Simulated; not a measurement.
The system is P2W.

```
W P
1.0
     1.58245   -5.57995    0.00000
     1.58245    5.57995    0.00000
     0.00000    0.00000    4.97320
W P
2 4
Direct
  0.09314 0.90686 0.50000
  0.90686 0.09314 0.00000
  0.29800 0.70200 0.30030
  0.70200 0.29800 0.80030
  0.42990 0.57010 0.61670
  0.57010 0.42990 0.11670
```

Base run:

* Program: an electronic-structure code
* Functional: PBEsol
* Potentials or basis: built-in PAW
* Cutoff: 420 eV
* Density cutoff: 1680 eV
* k mesh: 9 × 9 × 6
* Occupations: fermi-dirac, width 0.05 eV
* Spin: no spin polarisation
* Hubbard terms: W d U = 4 eV

Its results: band gap on the k mesh none (metal or under the smearing width); pressure -1.9 GPa; largest force 0.369 eV/Å.

Question: After a change of settings the same cell gave: band gap on the k mesh none (metal or under the smearing width); pressure 1.6 GPa; largest force 0.692 eV/Å. Which change was it?
A. functional from PBEsol to LDA; hubbard terms from W d U = 4 eV to none; hubbard projectors from ortho-atomic (the default) to none
B. hubbard terms from W d U = 4 eV to W d U = 5 eV
C. hubbard terms from W d U = 4 eV to W d U = 8 eV
D. spin from no spin polarisation to spin-orbit coupling, no magnetisation; hubbard terms from W d U = 4 eV to none; hubbard projectors from ortho-atomic (the default) to none; potential files from those of the base run to others of the same set

Answer: C.

Caveats: U without spin polarisation on a metal has little footing; the PAW data sets come from PBE, with cores solved anew for the run's functional, which leaves a small shift of forces and pressure; the U is typed as a test and isn't derived for this compound; the density of states is complete only up to the lowest level of the last band computed.

Not every run made on this cell is shown here.

Run times: 12 timed runs behind this (inputs of 6 atoms) took 34 s to 3 min of wall time each (median 67 s), on 2 threads of Arm Neoverse V2. Among them: LDA band structure, 42 s; PBEsol band structure with spin-orbit coupling, 3 min. Launch command: `dft run input.yaml --threads 2 --pin off --max-ram 5632MiB --backend cpu --events-out ev --progress --plain --runs-dir out`. The times give a sense of scale, and aren't a controlled comparison. The hosts were shared, so the times are rough. The program was a development build.
